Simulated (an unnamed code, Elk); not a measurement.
Bands of CaO

```
Ca O
1.0
     0.00000    2.44900    2.44900
     2.44900    0.00000    2.44900
     2.44900    2.44900    0.00000
Ca O
1 1
Direct
  0.00000 0.00000 0.00000
  0.50000 0.50000 0.50000
```

Atoms are numbered in the order listed.

The cell comes from COD entry 9006719, which wasn't checked; take it as a given geometry. It was measured hot, at 1427 K.

Theory: Elk 11.2.3 with local patches, DFT, PBE, all-electron APW+lo, Dirac cores, scalar-relativistic bands.

Numerical set-up: a Γ-centred 10×10×10 k mesh, Fermi–Dirac smearing of 0.0272 eV, R·Kmax = 8 on the mean sphere radius, lmax = 10, no spin polarisation; local orbitals for empty d or f shells were added to the species files; the unnamed code's LAPW agrees with Elk's plain run of this crystal within 0.15 eV in the gap (where the two part, Elk's levels and gaps are left out).

Points in fractions of the reciprocal vectors of this cell: Γ (0, 0, 0), X (0.5, 0, 0.5), U (0.625, 0.25, 0.625), K (0.375, 0.375, 0.75), L (0.5, 0.5, 0.5), W (0.5, 0.25, 0.75). The path joins them by straight lines in the order Γ–X–U–K–Γ–L–W–X; legs that retrace an earlier one aren't tabulated. Energies are in eV from the top of the valence band.

Question: Is there a gap, and where are the band edges?

Answer: 3.67 eV, indirect from Γ to X (0.5, 0, 0.5).

Question: List the levels between -8 and 6 eV at the symmetry points.

Answer: 
Γ: 0.00 (×3), 4.29
X: -1.32, -0.38 (×2), 3.67
U: -1.28, -1.21, -0.73, 5.05
K: -1.28, -1.21, -0.73, 5.05
L: -2.50, -1.09 (×2)
W: -1.19, -1.05 (×2)

Question: What is the character of the state at the top of the valence band on the path?

Answer: O p 80 % inside the spheres, with 18 % between them (or in higher l).

Question: What is the character of the state at the bottom of the conduction band on the path?

Answer: Ca d 48 % inside the spheres, with 50 % between them (or in higher l).

Kohn–Sham gaps of semilocal functionals usually fall short of measured ones.

Wall times with 2 atoms in the input: unnamed code, 3.4 s on one thread (processor not recorded). Some hosts were shared, and the unnamed code was a development build.
